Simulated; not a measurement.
Level of theory: DFT PBE+D3(BJ), scalar-relativistic, plane waves, PAW. Settings: cutoff 420 eV, Γ-centred meshes spaced at most about 0.3 Å⁻¹, and about 0.25 Å⁻¹ or finer for metals (2π included), Gaussian smearing. Spin is collinear.

All energies are static (0 K, no zero-point motion).

Compare these two cells of NiO, each relaxed at this level.

A. (parallel moments up to 1.4 μB)

```xyz
2
Lattice="0.0000 2.0940 2.0940 2.0940 0.0000 2.0940 2.0940 2.0940 0.0000" Properties=species:S:1:pos:R:3 pbc="T T T"
Ni    0.0000    0.0000    0.0000
O     2.0940    2.0940    2.0940
```

B. (parallel moments up to 0.7 μB)

```xyz
2
Lattice="1.5133 0.8737 2.7176 -1.5133 0.8737 2.7176 0.0000 -1.7474 2.7176" Properties=species:S:1:pos:R:3 pbc="T T T"
Ni    0.0000    0.0000    3.3693
O     0.0000    0.0000    0.0051
```

Question: Which is lower in energy, and by how much?

Answer: A is lower, by 151 meV/atom. A has the rock salt type, space group Fm-3m (No. 225), 9.2 Å³/atom and no gap on its mesh; B has space group R3m (No. 160), 10.8 Å³/atom and no gap. Counting O atoms around Ni (those within 1.25 times the shortest such distance or 1.15 times the sum of covalent radii, 1.27 where that leaves under three), A has Ni 6 and B has Ni 3. Origin: A, reached from a Materials Project cell; B, invented.

In such compounds of Ni a zero gap at this level may well be an artefact, since no Hubbard U is applied. Another magnetic order may lie lower. Cells relaxed within their symmetry can be saddle points.
